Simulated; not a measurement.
## ZrGeS under strain

Method: DFT r2SCAN, scalar-relativistic, plane waves, PAW. (500 eV cutoff, 10×10×6 k-mesh, Gaussian smearing of 0.10 eV, no spin polarisation)

Starting point, cell and atoms relaxed:

```xyz
6
Lattice="3.6374 0.0000 0.0000 0.0000 3.6374 0.0000 0.0000 0.0000 8.0783" Properties=species:S:1:pos:R:3 pbc="T T T"
Zr    0.0000    1.8187    2.2182
Zr    1.8187    0.0000    5.8602
Ge    0.0000    0.0000    0.0000
Ge    1.8187    1.8187    0.0000
S     0.0000    1.8187    5.0199
S     1.8187    0.0000    3.0584
```

Deformation: biaxial strain in the a-b plane, with the length and tilt of c and the atoms relaxed, all within the symmetry that the strain leaves. Energies are extrapolated to zero smearing. Stress is positive in compression, on the Cartesian axes of the cell above.

Strains computed: -3.0, -2.0, -1.0, +1.0, +2.0, +3.0 %.

Problem. At which strain does the energy stand 28.4 meV/atom over the relaxed crystal with σxx = 8.84, σyy = 8.84, σzz = 0.00 GPa?

Solution. -3.0 %.

Wall times with 6 atoms in the input, where recorded: r2SCAN single point, 57 s; r2SCAN cell relaxation (6 runs), 3.6 to 6.2 min each. They ran on one thread of Arm Neoverse V1. The times give a sense of scale, and aren't a controlled comparison. The hosts were shared, and the program was a development build.
